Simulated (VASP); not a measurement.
# BaFeO3 (Pm-3m) in VASP: notebook

One crystal, BaFeO3, is run at these levels: PBE; tasks: optical spectrum, density of states, electric field gradients, core levels, phonons.

Everything below comes from runs of VASP 6.6.1. Logs are shortened: lines on timing, memory, paths and dates and some standing lists are left out, and cuts for length are marked.

### Step 1. The crystal as given

Symmetry: Pm-3m, No. 221, cubic system. The conventional cell has a = 4.020 Å, b = 4.020 Å, c = 4.020 Å, α = 90.00°, β = 90.00°, γ = 90.00°. Ba (site symmetry m-3m) is surrounded by 12 O at 2.84 Å. Fe (site symmetry m-3m) is surrounded by 6 O at 2.01 Å. O (site symmetry 4/mmm) is surrounded by 2 Fe at 2.01 Å.

### Step 2. Optical spectrum, PBE, collinear spin, ferromagnetic start

The input, INCAR:

```
SYSTEM = BaFeO3
ALGO = Normal
CSHIFT = 0.1
EDIFF = 1E-6
ENCUT = 520
GGA = PE
ISIF = 2
ISMEAR = 0
ISPIN = 2
LASPH = .TRUE.
LCHARG = .FALSE.
LMAXMIX = 4
LOPTICS = .TRUE.
LORBIT = 11
LREAL = .FALSE.
LWAVE = .FALSE.
MAGMOM = 0 3 0 0 0
NBANDS = 50
NEDOS = 2000
NELM = 120
PREC = Accurate
SIGMA = 0.02
```

The input, KPOINTS:

```
k-points
0
G
  7 7 7
  0 0 0
```

The input, POSCAR:

```
BaFeO3
1.0
    4.0200000000      0.0000000000      0.0000000000
    0.0000000000      4.0200000000      0.0000000000
    0.0000000000      0.0000000000      4.0200000000
Ba Fe O
1 1 3
Direct
    0.0000000000      0.0000000000      0.0000000000
    0.5000000000      0.5000000000      0.5000000000
    0.5000000000      0.0000000000      0.5000000000
    0.0000000000      0.5000000000      0.5000000000
    0.5000000000      0.5000000000      0.0000000000
```

Potentials or basis: VASP PAW PBE potentials, release 64 (Ba_sv, Fe, O).

Started as:

```
$ cat potpaw_PBE.64/Ba_sv/POTCAR potpaw_PBE.64/Fe/POTCAR potpaw_PBE.64/O/POTCAR > POTCAR
$ mpirun -np 1 vasp_std > vasp.out
```

OUTCAR:

```text
SYSTEM = BaFeO3
   EDIFF = 1E-6
   ENCUT = 520
   GGA = PE
   ISIF = 2
   ISMEAR = 0
   ISPIN = 2
   LASPH = .TRUE.
   LORBIT = 11
   LREAL = .FALSE.
   NELM = 120
   PREC = Accurate

 ion  position               nearest neighbor table
   1  0.000  0.000  0.000-   3 2.84   4 2.84   5 2.84   3 2.84   4 2.84   4 2.84   5 2.84   4 2.84
                             3 2.84   5 2.84   3 2.84   5 2.84   2 3.48   2 3.48   2 3.48   2 3.48
   2  0.500  0.500  0.500-   3 2.01   4 2.01   5 2.01   5 2.01   3 2.01   4 2.01   1 3.48   1 3.48
                             1 3.48   1 3.48   1 3.48   1 3.48   1 3.48   1 3.48
   3  0.500  0.000  0.500-   2 2.01   2 2.01   1 2.84   1 2.84   1 2.84   1 2.84
   4  0.000  0.500  0.500-   2 2.01   2 2.01   1 2.84   1 2.84   1 2.84   1 2.84
   5  0.500  0.500  0.000-   2 2.01   2 2.01   1 2.84   1 2.84   1 2.84   1 2.84

  LATTYP: Found a simple cubic cell.
 ALAT       =     4.0200000000

  Lattice vectors:

 A1 = (   4.0200000000,   0.0000000000,   0.0000000000)
 A2 = (   0.0000000000,   4.0200000000,   0.0000000000)
 A3 = (   0.0000000000,   0.0000000000,   4.0200000000)

Analysis of symmetry for initial positions (statically):
=====================================================================
 Subroutine PRICEL returns:
 Original cell was already a primitive cell.

 Routine SETGRP: Setting up the symmetry group for a
 simple cubic supercell.

 Subroutine GETGRP returns: Found 48 space group operations
 (whereof 48 operations were pure point group operations)
 out of a pool of 48 trial point group operations.

The static configuration has the point symmetry O_h .

Analysis of symmetry for dynamics (positions and initial velocities):
=====================================================================
 Subroutine PRICEL returns:
 Original cell was already a primitive cell.

 Routine SETGRP: Setting up the symmetry group for a
 simple cubic supercell.

 Subroutine GETGRP returns: Found 48 space group operations
 (whereof 48 operations were pure point group operations)
 out of a pool of 48 trial point group operations.

The dynamic configuration has the point symmetry O_h .

Analysis of structural, dynamic, and magnetic symmetry:
=====================================================================
 Subroutine PRICEL returns:
 Original cell was already a primitive cell.

 Routine SETGRP: Setting up the symmetry group for a
 simple cubic supercell.

 Subroutine GETGRP returns: Found 48 space group operations
 (whereof 48 operations were pure point group operations)
 out of a pool of 48 trial point group operations.

The overall configuration has the point symmetry O_h .

 Subroutine INISYM returns: Found 48 space group operations
 (whereof 48 operations are pure point group operations),
 and found     1 'primitive' translations

----------------------------------------------------------------------------------------

                                     Primitive cell

  volume of cell :      64.9648

  direct lattice vectors                    reciprocal lattice vectors
     4.020000000  0.000000000  0.000000000     0.248756219  0.000000000  0.000000000
     0.000000000  4.020000000  0.000000000     0.000000000  0.248756219  0.000000000
     0.000000000  0.000000000  4.020000000     0.000000000  0.000000000  0.248756219

  length of vectors
     4.020000000  4.020000000  4.020000000     0.248756219  0.248756219  0.248756219

  position of ions in fractional coordinates (direct lattice)
[... 142 lines left out ...]
      2     -14.8856      1.00000
      3     -13.9045      1.00000
      4     -13.9045      1.00000
      5      -7.4631      1.00000
      6      -7.4631      1.00000
[... 649 lines left out ...]
     29      16.7681      0.00000
     30      17.4345      0.00000
 Fermi energy:         2.8948854062

 spin component 2

 k-point     1 :       0.0000    0.0000    0.0000
  band No.  band energies     occupation
      1     -22.2638      1.00000
      2     -14.5744      1.00000
      3     -13.5482      1.00000
      4     -13.5482      1.00000
      5      -7.4362      1.00000
      6      -7.4362      1.00000
[... 649 lines left out ...]
     29      17.2599      0.00000
     30      17.7809      0.00000
 [bands above 30 left out]

------------------------ aborting loop because EDIFF is reached ----------------------------------------

  FORCE on cell =-STRESS in cart. coord.  units (eV):
  Direction    XX          YY          ZZ          XY          YZ          ZX
  --------------------------------------------------------------------------------------
  -------------------------------------------------------------------------------------
  Total       -1.7093101     -1.7093101     -1.7093101      0.0000000     -0.0000000      0.0000000
  in kB      -42.1554057    -42.1554057    -42.1554057      0.0000000     -0.0000000      0.0000000
  external PRESSURE =     -42.1554057 kB  Pullay stress =       0.0000000 kB

 VOLUME and BASIS-vectors are now :
 -----------------------------------------------------------------------------
  energy-cutoff  :      520.00
  volume of cell :       64.96
      direct lattice vectors                 reciprocal lattice vectors
     4.020000000  0.000000000  0.000000000     0.248756219  0.000000000  0.000000000
     0.000000000  4.020000000  0.000000000     0.000000000  0.248756219  0.000000000
     0.000000000  0.000000000  4.020000000     0.000000000  0.000000000  0.248756219

 POSITION                                       TOTAL-FORCE (eV/Angst)
 -----------------------------------------------------------------------------------
      0.00000      0.00000      0.00000         0.000000      0.000000      0.000000
      2.01000      2.01000      2.01000         0.000000      0.000000      0.000000
      2.01000      0.00000      2.01000         0.000000      0.000000      0.000000
      0.00000      2.01000      2.01000         0.000000      0.000000      0.000000
      2.01000      2.01000      0.00000         0.000000      0.000000      0.000000
 -----------------------------------------------------------------------------------
    total drift:                                0.000000      0.000000     -0.000000

  FREE ENERGIE OF THE ION-ELECTRON SYSTEM (eV)
  ---------------------------------------------------
  free  energy   TOTEN  =       -34.3628571064 eV

  energy  without entropy=      -34.3625941109  energy(sigma->0) =      -34.36272561

 electrical conductivity sigma (Mega S m-1) (frequency dependency in vasprun.xml)
  --------------------------------------------------------------------------------------
       0.033      -0.000       0.000
      -0.000       0.033      -0.000
       0.000       0.000       0.033

  frequency dependent IMAGINARY DIELECTRIC FUNCTION (independent particle, no local field effects) density-density
     E(ev)      X         Y         Z        XY        YZ        ZX
  --------------------------------------------------------------------------------------------------------------
     0.00000     0.00000     0.00000     0.00000     0.00000     0.00000     0.00000
     0.68281    14.08213    14.08213    14.08213     0.00000     0.00000    -0.00000
     1.36561    15.26528    15.26528    15.26528    -0.00000    -0.00000     0.00000
     2.04842     9.58587     9.58587     9.58587    -0.00000     0.00000    -0.00000
     2.73122     3.24969     3.24969     3.24969    -0.00000     0.00000     0.00000
     3.41403     1.49717     1.49717     1.49717    -0.00000    -0.00000     0.00000
[... 92 lines left out ...]
    66.91495     0.00038     0.00038     0.00038    -0.00000    -0.00000    -0.00000
    67.59775     0.00037     0.00037     0.00037    -0.00000    -0.00000    -0.00000

  frequency dependent      REAL DIELECTRIC FUNCTION (independent particle, no local field effects) density-density
     E(ev)        X           Y           Z          XY          YZ          ZX
  --------------------------------------------------------------------------------------------------------------
     0.00000    17.18419    17.18419    17.18419    -0.00000     0.00000    -0.00000
     0.68281    16.35940    16.35940    16.35940    -0.00000    -0.00000     0.00000
     1.36561    11.84128    11.84128    11.84128     0.00000    -0.00000     0.00000
     2.04842    -1.36594    -1.36594    -1.36594     0.00000    -0.00000    -0.00000
     2.73122    -0.17942    -0.17942    -0.17942    -0.00000    -0.00000     0.00000
     3.41403     1.25847     1.25847     1.25847    -0.00000    -0.00000    -0.00000
[... 92 lines left out ...]
    66.91495     0.88331     0.88331     0.88331    -0.00000    -0.00000     0.00000
    67.59775     0.88589     0.88589     0.88589    -0.00000    -0.00000     0.00000

  frequency dependent IMAGINARY DIELECTRIC FUNCTION (independent particle, no local field effects) current-current
     E(ev)      X         Y         Z        XY        YZ        ZX
  --------------------------------------------------------------------------------------------------------------
     0.00000    94.29207    94.29207    94.29207    -0.00000     0.00000    -0.00000
     0.68281    18.24099    18.24099    18.24099    -0.00000     0.00000    -0.00000
     1.36561    16.79010    16.79010    16.79010    -0.00000    -0.00000    -0.00000
     2.04842     9.33089     9.33089     9.33089    -0.00000    -0.00000     0.00000
     2.73122     3.15942     3.15942     3.15942     0.00000     0.00000    -0.00000
     3.41403     1.51058     1.51058     1.51058    -0.00000    -0.00000    -0.00000
[... 92 lines left out ...]
    66.91495     0.00004     0.00004     0.00004     0.00000    -0.00000     0.00000
    67.59775     0.00003     0.00003     0.00003     0.00000    -0.00000     0.00000

  frequency dependent      REAL DIELECTRIC FUNCTION (independent particle, no local field effects) current-current
     E(ev)        X           Y           Z          XY          YZ          ZX
  --------------------------------------------------------------------------------------------------------------
     0.00000    16.55607    16.55607    16.55607    -0.00000     0.00000    -0.00000
     0.68281    12.16510    12.16510    12.16510    -0.00000    -0.00000    -0.00000
     1.36561     9.62863     9.62863     9.62863     0.00000    -0.00000    -0.00000
     2.04842    -2.25877    -2.25877    -2.25877     0.00000     0.00000     0.00000
     2.73122    -0.39420    -0.39420    -0.39420     0.00000     0.00000     0.00000
     3.41403     1.18528     1.18528     1.18528     0.00000     0.00000     0.00000
[... 92 lines left out ...]
    66.91495     0.88335     0.88335     0.88335     0.00000     0.00000    -0.00000
    67.59775     0.88592     0.88592     0.88592     0.00000     0.00000    -0.00000

 total charge

# of ion       s       p       d       tot
------------------------------------------
    1        2.005   5.646   0.305   7.956
    2        0.366   0.534   5.893   6.794
    3        1.569   3.374   0.000   4.943
    4        1.569   3.374   0.000   4.943
    5        1.569   3.374   0.000   4.943
--------------------------------------------------
tot          7.078  16.303   6.198  29.579

 magnetization (x)

# of ion       s       p       d       tot
------------------------------------------
    1        0.001   0.009   0.005   0.016
    2        0.023   0.019   3.110   3.152
    3        0.011   0.164   0.000   0.175
    4        0.011   0.164   0.000   0.175
    5        0.011   0.164   0.000   0.175
--------------------------------------------------
tot          0.056   0.520   3.115   3.691
```

Wall time 68 s (1 thread of Intel Xeon 6975P-C (Granite Rapids), shared host); peak memory 0.35 GiB.

Results:

- Free energy: -34.3629 eV
- Pressure: -4.2 GPa
- Band gap on the k mesh: none (metal or under the smearing width)
- Net moment: 3.88 μB per cell
- Site moments: Ba +0.02; Fe +3.15; O +0.17 μB
- Valence electrons inside the program's atomic spheres: Ba 7.96; Fe 6.79; O 4.94

Dielectric function (mean over the directions given):
```csv
energy (eV),real part,imaginary part
0.27,18.21,0.93
1.30,11.42,13.37
2.32,-2.78,6.41
3.35,0.86,1.79
4.37,2.32,4.11
5.39,1.22,1.37
6.42,3.39,0.77
7.51,4.24,2.53
8.54,2.46,3.79
9.56,1.12,3.37
10.58,0.79,2.35
11.61,1.45,1.94
12.63,1.27,1.81
13.72,1.47,1.12
14.75,2.50,1.78
15.77,1.62,2.81
16.80,1.87,2.66
17.82,1.64,4.56
18.85,-0.73,5.10
19.94,-1.42,1.58
```

Caveat: spectra need much finer meshes, so this one isn't converged; independent-particle spectra lack excitons; the intraband (Drude) part of a metal's response may be missing; a cell with one magnetic atom can't hold antiferromagnetic order, which such compounds often take; semilocal functionals often make such compounds metallic where correlation or magnetic order opens a gap, which also shifts bond lengths. The run has no spin-orbit coupling, so splittings on Ba are missing.

### Step 3. Density of states, PBE, collinear spin, ferromagnetic start

POSCAR is that of step 2.

The input, INCAR.step1:

```
SYSTEM = BaFeO3
PREC     = Accurate       ! precision mode
ENCUT    = 520            ! plane-wave cutoff, eV
EDIFF    = 1E-6           ! SCF threshold, eV
ISMEAR   = 0              ! smearing method
SIGMA    = 0.02           ! smearing width, eV
LREAL    = .False.        ! projectors in reciprocal space
LASPH    = .True.         ! aspherical terms in the spheres
NELM     = 150            ! most SCF steps
ALGO     = Normal         ! electronic algorithm
ISIF     = 2              ! what is computed and relaxed
LWAVE    = .False.        ! write WAVECAR
LCHARG   = .True.         ! write CHGCAR
ISPIN    = 2              ! spin polarisation
MAGMOM   = 0 3 0 0 0      ! initial moments
LMAXMIX  = 4              ! l up to which the mixer works
GGA      = PE             ! functional
```

The input, KPOINTS.step1:

```
Automatic mesh
0
Gamma
  7 7 7
  0 0 0
```

The input, INCAR.step2:

```
SYSTEM = BaFeO3
PREC     = Accurate       ! precision mode
ENCUT    = 520            ! plane-wave cutoff, eV
EDIFF    = 1E-6           ! SCF threshold, eV
ISMEAR   = -5             ! smearing method
SIGMA    = 0.02           ! smearing width, eV
LREAL    = .False.        ! projectors in reciprocal space
LASPH    = .True.         ! aspherical terms in the spheres
NELM     = 150            ! most SCF steps
ALGO     = Normal         ! electronic algorithm
ISIF     = 2              ! what is computed and relaxed
LWAVE    = .False.        ! write WAVECAR
LCHARG   = .False.        ! write CHGCAR
ISPIN    = 2              ! spin polarisation
MAGMOM   = 0 3 0 0 0      ! initial moments
LORBIT   = 10             ! projections on sites
LMAXMIX  = 4              ! l up to which the mixer works
GGA      = PE             ! functional
NEDOS    = 2001           ! points of the DOS
ICHARG   = 11             ! starting density
```

The input, KPOINTS.step2:

```
Automatic mesh
0
Gamma
  11 11 11
  0 0 0
```

Potentials or basis: VASP PAW PBE potentials, release 64 (Ba_sv, Fe, O).

Started as:

```
$ cat potpaw_PBE.64/Ba_sv/POTCAR potpaw_PBE.64/Fe/POTCAR potpaw_PBE.64/O/POTCAR > POTCAR
$ cp INCAR.step1 INCAR
$ cp KPOINTS.step1 KPOINTS
$ mpirun -np 1 vasp_std > vasp.out
$ cp INCAR.step2 INCAR
$ cp KPOINTS.step2 KPOINTS
$ mpirun -np 1 vasp_std > vasp.out
```

It took 81 s on 1 thread of Intel Xeon 6975P-C (Granite Rapids), shared host; peak memory 0.28 GiB.

It converged, with:

| Item | Value |
| --- | --- |
| Net moment | 3.88 μB per cell |
| Site moments | Ba +0.01; Fe +3.10; O +0.17 μB |
| Valence electrons inside the program's atomic spheres | Ba 7.96; Fe 6.80; O 4.94 |

Levels at points of the mesh, in eV from the Fermi level:
Spin up:
```tsv
k point	band 16	band 17	band 18	band 19	band 20	band 21	band 22	band 23	band 24
(0.00, 0.00, 0.00)	-1.63	-1.63	-1.63	-0.77	-0.77	-0.77	4.83	4.83	6.14
```
Spin down:
| k point | band 13 | band 14 | band 15 | band 16 | band 17 | band 18 | band 19 | band 20 |
| --- | --- | --- | --- | --- | --- | --- | --- | --- |
| (0.00, 0.00, 0.00) | -1.20 | -0.44 | -0.44 | -0.44 | -0.31 | -0.31 | -0.31 | 0.47 |

States per cell in windows of 0.5 eV (zero at the Fermi level; states under -8 eV left out):
| from (eV) | up | down | Fe2_d_up | Fe2_d_down | O3_p_up | O4_p_up | O5_p_up | O3_p_down |
| --- | --- | --- | --- | --- | --- | --- | --- | --- |
| -8.0 | 0.00 | 0.00 | 0.00 | 0.00 | 0.00 | 0.00 | 0.00 | 0.00 |
| -7.5 | 0.00 | 0.00 | 0.00 | 0.00 | 0.00 | 0.00 | 0.00 | 0.00 |
| -7.0 | 0.00 | 0.00 | 0.00 | 0.00 | 0.00 | 0.00 | 0.00 | 0.00 |
| -6.5 | 0.02 | 0.00 | 0.00 | 0.00 | 0.00 | 0.00 | 0.00 | 0.00 |
| -6.0 | 1.34 | 0.06 | 0.64 | 0.00 | 0.14 | 0.14 | 0.14 | 0.01 |
| -5.5 | 0.61 | 0.33 | 0.27 | 0.03 | 0.07 | 0.07 | 0.07 | 0.05 |
| -5.0 | 1.04 | 0.42 | 0.48 | 0.06 | 0.10 | 0.10 | 0.10 | 0.07 |
| -4.5 | 2.22 | 0.64 | 1.25 | 0.21 | 0.16 | 0.16 | 0.16 | 0.10 |
| -4.0 | 0.90 | 1.46 | 0.47 | 0.23 | 0.08 | 0.08 | 0.08 | 0.24 |
| -3.5 | 0.17 | 0.71 | 0.05 | 0.11 | 0.02 | 0.02 | 0.02 | 0.11 |
| -3.0 | 0.01 | 0.98 | 0.01 | 0.22 | 0.00 | 0.00 | 0.00 | 0.14 |
| -2.5 | 0.82 | 0.82 | 0.25 | 0.17 | 0.11 | 0.11 | 0.11 | 0.13 |
| -2.0 | 1.89 | 0.58 | 0.35 | 0.06 | 0.32 | 0.32 | 0.32 | 0.11 |
| -1.5 | 2.56 | 1.55 | 0.53 | 0.10 | 0.45 | 0.45 | 0.45 | 0.32 |
| -1.0 | 1.24 | 1.00 | 0.19 | 0.05 | 0.25 | 0.25 | 0.25 | 0.22 |
| -0.5 | 0.30 | 0.48 | 0.09 | 0.09 | 0.05 | 0.05 | 0.05 | 0.09 |
| 0.0 | 0.30 | 0.50 | 0.12 | 0.36 | 0.04 | 0.04 | 0.04 | 0.03 |
| 0.5 | 0.30 | 1.78 | 0.12 | 1.31 | 0.04 | 0.04 | 0.04 | 0.10 |
| 1.0 | 0.29 | 1.37 | 0.12 | 1.00 | 0.04 | 0.04 | 0.04 | 0.08 |
| 1.5 | 0.21 | 0.25 | 0.09 | 0.18 | 0.03 | 0.03 | 0.03 | 0.02 |
| 2.0 | 0.00 | 0.33 | 0.00 | 0.22 | 0.00 | 0.00 | 0.00 | 0.02 |
| 2.5 | 0.00 | 0.31 | 0.00 | 0.20 | 0.00 | 0.00 | 0.00 | 0.03 |
| 3.0 | 0.00 | 0.31 | 0.00 | 0.19 | 0.00 | 0.00 | 0.00 | 0.03 |
| 3.5 | 0.00 | 0.17 | 0.00 | 0.10 | 0.00 | 0.00 | 0.00 | 0.02 |
| 4.0 | 0.00 | 0.00 | 0.00 | 0.00 | 0.00 | 0.00 | 0.00 | 0.00 |
| 4.5 | 0.00 | 0.00 | 0.00 | 0.00 | 0.00 | 0.00 | 0.00 | 0.00 |
| 5.0 | 0.06 | 0.05 | 0.00 | 0.00 | 0.00 | 0.00 | 0.00 | 0.00 |
| 5.5 | 0.10 | 0.09 | 0.00 | 0.00 | 0.00 | 0.00 | 0.00 | 0.00 |
| 6.0 | 0.20 | 0.16 | 0.00 | 0.00 | 0.00 | 0.00 | 0.00 | 0.00 |
| 6.5 | 0.47 | 0.38 | 0.00 | 0.00 | 0.01 | 0.01 | 0.01 | 0.01 |
| 7.0 | 0.86 | 0.76 | 0.00 | 0.00 | 0.02 | 0.02 | 0.02 | 0.02 |
| 7.5 | 0.82 | 0.87 | 0.00 | 0.01 | 0.02 | 0.02 | 0.02 | 0.02 |

Caveat: a cell with one magnetic atom can't hold antiferromagnetic order, which such compounds often take; semilocal functionals often make such compounds metallic where correlation or magnetic order opens a gap, which also shifts bond lengths; tetrahedron occupations give inexact forces and stress in metals. The run has no spin-orbit coupling, so splittings on Ba are missing.

(Continued in part 2 of 3.)
